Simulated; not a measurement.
A run on Si that went wrong

The input below was meant for crystalline Si, with PBE, plane waves and PAW.

```yaml
crystal:
  lattice:
    - [-3.3109, 3.3109, 3.3109]
    - [3.3109, -3.3109, 3.3109]
    - [3.3109, 3.3109, -3.3109]
  atoms:
    - { symbol: Si, position: [0.206, 0.206, 0.206] }
    - { symbol: Si, position: [0.5, 0.0, 0.294] }
    - { symbol: Si, position: [0.294, 0.5, 0.0] }
    - { symbol: Si, position: [0.0, 0.294, 0.5] }
    - { symbol: Si, position: [0.794, 0.794, 0.794], spin: 2.0 }
    - { symbol: Si, position: [0.5, 0.0, 0.706] }
    - { symbol: Si, position: [0.706, 0.5, 0.0] }
    - { symbol: Si, position: [0.0, 0.706, 0.5] }
basis:
  ecutwfc: 420
kpoints:
  mp_grid: { grid: [8, 8, 8] }
hamiltonian:
  xc: pbe
scf:
  occupations: { method: gaussian, width: 0.1 }
output:
  forces: true
  stress: true
  eigenvalues: true
  populations: true
magnetization:
  spin_polarized: false
```

Command:

```bash
dft run input.yaml --threads 2 --pin off --max-ram 5120MiB --backend cpu --events-out ev --progress --plain --runs-dir out
```

Output, shortened:

```text
Error: inconsistent input (magnetization.spin_polarized): false but per-atom `spin:`, `per_species`, `initial_magnetization`, `magnetic_field`, or `spin_locking` is set
```

Question: What is the cause?
A. No empty bands beside a smearing
B. A cutoff meant in rydberg typed as eV
C. A relaxation cut at too few steps
D. A Hubbard U on a species that isn't in the cell
E. Starting moments without spin polarisation

Answer: E. Moments need two spin channels. The cure is the moments removed, as this run is meant to be without spin (a magnetic crystal would need spin polarisation switched on instead).

Mended input, as a difference:

```diff
 crystal:
   atoms:
-    - { symbol: Si, position: [0.794, 0.794, 0.794], spin: 2.0 }
+    - { symbol: Si, position: [0.794, 0.794, 0.794] }
-magnetization:
-  spin_polarized: false
```

Result of the mended run: a pressure of 0.96 GPa, a largest force of 0.179 eV/Å, no gap.

The mended run took 14 s on 2 threads of AMD EPYC (Zen 3), on a shared host, peak memory 0.46 GiB.

This form isn't the element's structure at ambient conditions.